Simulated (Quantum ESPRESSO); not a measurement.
# BaTe (Fm-3m) in Quantum ESPRESSO: equation of state, part 2 of 2

Quantum ESPRESSO 7.5. Earlier steps stand in the parts before.

## (8) Single point, PBEsol, 42.03 Å³/atom

pw.in reads:

```
&CONTROL
  calculation = 'scf'
  prefix = 'pwscf'
  outdir = './tmp'
  pseudo_dir = './pseudo'
  tstress = .true.
  disk_io = 'nowf'
/
&SYSTEM
  ibrav = 0
  nat = 2
  ntyp = 2
  ecutwfc = 45
  ecutrho = 360
  nbnd = 14
  occupations = 'smearing'
  smearing = 'fd'
  degauss = 0.00367493
/
&ELECTRONS
  conv_thr = 4d-10
  electron_maxstep = 120
  mixing_beta = 0.5
/
ATOMIC_SPECIES
Ba   137.3270 ba_pbesol_v1.uspp.F.UPF
Te   127.6000 te_pbesol_v1.uspp.F.UPF
CELL_PARAMETERS angstrom
   0.0000000000    3.4768797245    3.4768797245
   3.4768797245    0.0000000000    3.4768797245
   3.4768797245    3.4768797245    0.0000000000
ATOMIC_POSITIONS crystal
Ba     0.0000000000    0.0000000000    0.0000000000
Te     0.5000000000    0.5000000000    0.5000000000
K_POINTS automatic
7 7 7 0 0 0
```

Potentials or basis: GBRV 1.5 PBEsol.

Started as:

```bash
OMP_NUM_THREADS=1 mpirun -n 2 pw.x -nk 2 -in pw.in > pw.out
```

pw.out:

```text
This program is part of the open-source Quantum ESPRESSO suite
     for quantum simulation of materials; please cite
[... 13 lines left out ...]
     --------------------
     sticks:   dense  smooth     PW     G-vecs:    dense   smooth      PW
     Sum        2149    1069    313                65427    23169    3719

     Using Slab Decomposition

     bravais-lattice index     =            0
     lattice parameter (alat)  =       9.2919  a.u.
     unit-cell volume          =     567.2776 (a.u.)^3
     number of atoms/cell      =            2
     number of atomic types    =            2
     number of electrons       =        16.00
     number of Kohn-Sham states=           14
     kinetic-energy cutoff     =      45.0000  Ry
     charge density cutoff     =     360.0000  Ry
     scf convergence threshold =      4.0E-10
     mixing beta               =       0.5000
     number of iterations used =            8  plain     mixing
     Exchange-correlation= SLA  PW   PSX  PSC
                           (   1   4  10   8   0   0   0)

     celldm(1)=   9.291879  celldm(2)=   0.000000  celldm(3)=   0.000000
     celldm(4)=   0.000000  celldm(5)=   0.000000  celldm(6)=   0.000000

     crystal axes: (cart. coord. in units of alat)
               a(1) = (   0.000000   0.707107   0.707107 )
               a(2) = (   0.707107   0.000000   0.707107 )
               a(3) = (   0.707107   0.707107   0.000000 )

     reciprocal axes: (cart. coord. in units 2 pi/alat)
               b(1) = ( -0.707107  0.707107  0.707107 )
               b(2) = (  0.707107 -0.707107  0.707107 )
               b(3) = (  0.707107  0.707107 -0.707107 )

     PseudoPot. # 1 for Ba read from file:
     ba_pbesol_v1.uspp.F.UPF
     Pseudo is Ultrasoft + core correction, Zval = 10.0
     Generated by new atomic code, or converted to UPF format
     Using radial grid of  907 points,  7 beta functions with:
                l(1) =   0
                l(2) =   0
                l(3) =   1
                l(4) =   1
                l(5) =   2
                l(6) =   2
                l(7) =   3
     Q(r) pseudized with  6 coefficients,  rinner =    1.700   1.700   1.700
                                                       1.700   1.700   1.700
                                                       1.700

     PseudoPot. # 2 for Te read from file:
     te_pbesol_v1.uspp.F.UPF
     Pseudo is Ultrasoft + core correction, Zval =  6.0
     Generated by new atomic code, or converted to UPF format
     Using radial grid of  891 points,  5 beta functions with:
                l(1) =   0
                l(2) =   0
                l(3) =   1
                l(4) =   1
                l(5) =   2
     Q(r) pseudized with  6 coefficients,  rinner =    1.800   1.800   1.800
                                                       1.800   1.800

     atomic species   valence    mass     pseudopotential
     Ba               10.00   137.32700     Ba( 1.00)
     Te                6.00   127.60000     Te( 1.00)

     48 Sym. Ops., with inversion, found

   Cartesian axes

     site n.     atom                  positions (alat units)
         1        Ba     tau(   1) = (   0.0000000   0.0000000   0.0000000  )
         2        Te     tau(   2) = (   0.7071068   0.7071068   0.7071068  )

     number of k points=    20  Fermi-Dirac smearing, width (Ry)=  0.0037
                       cart. coord. in units 2pi/alat
        k(    1) = (   0.0000000   0.0000000   0.0000000), wk =   0.0058309
        k(    2) = (   0.1010153   0.1010153  -0.1010153), wk =   0.0466472
        k(    3) = (   0.2020305   0.2020305  -0.2020305), wk =   0.0466472
        k(    4) = (   0.3030458   0.3030458  -0.3030458), wk =   0.0466472
        k(    5) = (   0.2020305  -0.0000000   0.0000000), wk =   0.0349854
        k(    6) = (   0.3030458   0.1010153  -0.1010153), wk =   0.1399417
[... 12 lines left out ...]
        k(   19) = (  -0.1010153  -0.5050763   0.7071068), wk =   0.1399417
        k(   20) = (   0.0000000  -0.4040610   0.6060915), wk =   0.1399417

     Dense  grid:    65427 G-vectors     FFT dimensions: (  60,  60,  60)

     Smooth grid:    23169 G-vectors     FFT dimensions: (  40,  40,  40)

     Initial potential from superposition of free atoms

     starting charge      15.9860, renormalised to      16.0000

     negative rho (up, down):  9.698E-02 0.000E+00
     Starting wfcs are   17 randomized atomic wfcs

     Self-consistent Calculation

     iteration #  1     ecut=    45.00 Ry     beta= 0.50
     Davidson diagonalization with overlap
     ethr =  1.00E-02,  avg # of iterations =  3.4

     Threshold (ethr) on eigenvalues was too large:
     Diagonalizing with lowered threshold

     Davidson diagonalization with overlap
     ethr =  2.12E-04,  avg # of iterations =  4.2

     negative rho (up, down):  9.343E-02 0.000E+00
[... 58 lines left out ...]
     iteration #  8     ecut=    45.00 Ry     beta= 0.50
     Davidson diagonalization with overlap
     ethr =  2.93E-11,  avg # of iterations =  5.2

     negative rho (up, down):  8.930E-02 0.000E+00

     End of self-consistent calculation

          k = 0.0000 0.0000 0.0000 (  2891 PWs)   bands (ev):

   -21.4118  -6.5510  -6.5510  -6.5510  -4.1483   5.4371   5.4371   5.4371
     8.3193   8.3341   8.3341   8.3341   8.9863   8.9863

          k = 0.1010 0.1010-0.1010 (  2854 PWs)   bands (ev):
[... 71 lines left out ...]
   -21.3919  -6.7731  -6.7008  -6.6349  -3.8499   4.3476   4.6626   4.9095
     7.2796  10.3420  10.5821  10.9567  11.0205  11.0778

          k = 0.4041 0.2020 0.0000 (  2889 PWs)   bands (ev):

   -21.3981  -6.8549  -6.6319  -6.5822  -3.6466   3.7321   4.5772   4.8487
     8.0426   9.5824  10.1204  10.4696  10.7324  12.1210

          k =-0.2020-0.4041 0.6061 (  2904 PWs)   bands (ev):
[... 11 lines left out ...]
   -21.3922  -6.7898  -6.7261  -6.6468  -3.6794   4.0509   4.4572   4.5509
     8.5370   9.3812  10.4571  10.8038  11.1273  12.9032

     the Fermi energy is     6.1619 ev

!    total energy              =     -96.86863206 Ry
     estimated scf accuracy    <          1.6E-10 Ry
     smearing contrib. (-TS)   =      -0.00000000 Ry
     internal energy E=F+TS    =     -96.86863206 Ry

     The total energy is F=E-TS. E is the sum of the following terms:
     one-electron contribution =      -6.39549410 Ry
     hartree contribution      =       8.94808610 Ry
     xc contribution           =     -42.01871605 Ry
     ewald contribution        =     -57.40250800 Ry

     convergence has been achieved in   8 iterations

     Computing stress (Cartesian axis) and pressure

     negative rho (up, down):  8.930E-02 0.000E+00
          total   stress  (Ry/bohr**3)                   (kbar)     P=       -0.42
  -0.00000284  -0.00000000  -0.00000000           -0.42       -0.00       -0.00
  -0.00000000  -0.00000284  -0.00000000           -0.00       -0.42       -0.00
  -0.00000000  -0.00000000  -0.00000284           -0.00       -0.00       -0.42

=------------------------------------------------------------------------------=
   JOB DONE.
=------------------------------------------------------------------------------=
```

Wall time 14 s (2 MPI ranks of Arm Neoverse V2, shared host); peak memory 0.54 GiB.

What came out:

```
Free energy            : -1317.9649 eV
Pressure               : 0.0 GPa
Band gap on the k mesh : 1.48 eV, indirect (least direct gap 1.84 eV)
```

Caveat: spin-orbit coupling is left out, which moves the levels of the heavy elements; an odd mesh through Γ misses points on the zone boundary, where band edges often lie.

## (9) Equation of state, PBEsol

Potentials or basis: GBRV 1.5 PBEsol.

This step only gathers the single runs of the series.

What came out:

```yaml
Equilibrium_volume: "41.99 Å³/atom (rough: see the caveat)"
Bulk_modulus: 32 GPa (rough)
```

Energy against volume, from the lowest point:
```csv
volume (Å³/atom),energy (meV/atom)
37.273,65.92
38.066,43.93
38.859,26.96
39.652,14.50
40.445,6.11
41.238,1.40
42.031,0.00
```

Caveat: the minimum lies near or beyond the end of the volumes run. The run has no spin-orbit coupling, so splittings on Ba, Te are missing.
